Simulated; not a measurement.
## TiH$_{2}$: what symmetry allows forces and stress to be

```
Ti H
1.0
    -1.68908    1.64681    2.16419
     1.68908   -1.66742    2.17961
     1.68908    1.66742   -2.17961
Ti H
1 2
Direct
  0.00000 0.00000 0.00000
  0.78196 0.31684 0.46512
  0.21804 0.68316 0.53488
```

Level of theory: DFT PBEsol, scalar-relativistic, plane waves, PAW.

Cutoff 420 eV; k points 16×16×16 on the computed 3-atom cell (Γ-centred); Gaussian smearing, width 0.10 eV; no spin polarisation.

This distorted cell has space group C2/m, with 4 operations.

Task: Without a calculation: in which directions can each atom feel a force?

Result: A force must be left unchanged by every operation that keeps its atom in place, so it lies in the space that those operations leave fixed. Atoms that the group maps onto each other feel forces of one size.
| atom | site symmetry | operations at the site | equivalent to atom | allowed force (Cartesian) |
| --- | --- | --- | --- | --- |
| Ti1 | 2/m | 4 | 1 | none |
| H2 | m | 2 | 2 | in the plane normal to (1.00, 0.00, 0.00) |
| H3 | m | 2 | 2 | in the plane normal to (1.00, 0.00, 0.00) |

That leaves 2 independent force components of 9. A relaxation in this cell that keeps the symmetry moves the atoms in these directions alone.

Task: And the stress tensor?

Result: It must be invariant under the point group, which leaves 4 independent components: xz, xy vanish.

Task: Do the computed values obey this?

Result: Yes. Forces (eV/Å):
```
Ti1  0.000  0.000  0.000
H2   0.000  0.090 -1.260
H3   0.000 -0.090  1.260
```

Stress (GPa, compression positive, xx yy zz yz xz xy): -9.53 -20.39 -12.99 -0.30 0.00 0.00. The program imposes the same operations on density, forces and stress, so this confirms the analysis and is no independent test of the calculation.

Cost: the PBEsol single point behind this (3 atoms in its input) needed 40 s (wall time) on one thread (processor not recorded). Launch command: `dft run input.yaml --threads 1 --pin off --max-ram 1331MiB --backend cpu --events-out ev --progress --plain --runs-dir out`. The program was a development build.
